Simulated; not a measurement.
**ScIn: how the axes shrink under pressure**

ScIn, P4/mmm, a = 3.222 Å, c = 4.357 Å. The structure is a Materials Project entry; whether it is the stable form wasn't checked. The program: PBE, PAW, 420 eV, Γ-centred 14×14×10 mesh on 2 atoms, Gaussian smearing 0.10 eV; collinear spin, largest moment 0.3 μB. Cell and atoms are relaxed at each pressure, and no other structure is tried, so the rows at high pressure may lie past a change of phase. y = 100 ln(c/c0) with c0 = 4.3566 Å, so nearly a change in per cent. The pressures are the targets, met within 0.03 GPa.

```
P (GPa) y  100 ln(a/a0)
   -1.0      ?             ?
    0.0   0.00          0.00
    1.0  -0.43         -0.51
    4.0  -1.46         -1.96
   12.0  -3.65         -4.94
   25.0  -6.19         -8.38
   50.0  -9.46        -12.91
```

Question: Fit y = c1 P + c2 P² to the other rows, give the linear compressibility along c, and predict the missing y.

Answer: Least squares on the rows shown. y = −0.3223 P + 0.002677 P². The linear compressibility along c is −c1/100 = 3.22 per TPa, against 4.34 along a from the same fit to the last column (its missing entry is 0.57): the crystal is softer along a at low pressure. The runs next to zero pressure give 4.32 and 5.44, so a parabola over the whole range misstates the start. With a term in P³ added, the coefficient of P becomes -0.3812, 18 % more, which shows how far this figure hangs on the form. At P = -1.0 the fit asked for gives 0.32. The run gave 0.43, so the fit is 0.11 too low, within the rms miss on the fitted rows (0.16): the form describes this series only roughly.

Cost: 7 of the runs behind this (inputs of 2 atoms) took 74 s to 2.3 min of wall time each (median 87 s), on one thread of Arm Neoverse V1 (where recorded). Of these: PBE cell relaxation, 2.3 min. Launch command of the longest: `dft run input.yaml --threads 1 --pin off --max-ram 3072MiB --backend cpu --events-out ev --progress --plain --runs-dir out`. Some hosts were shared, and the program was a development build.
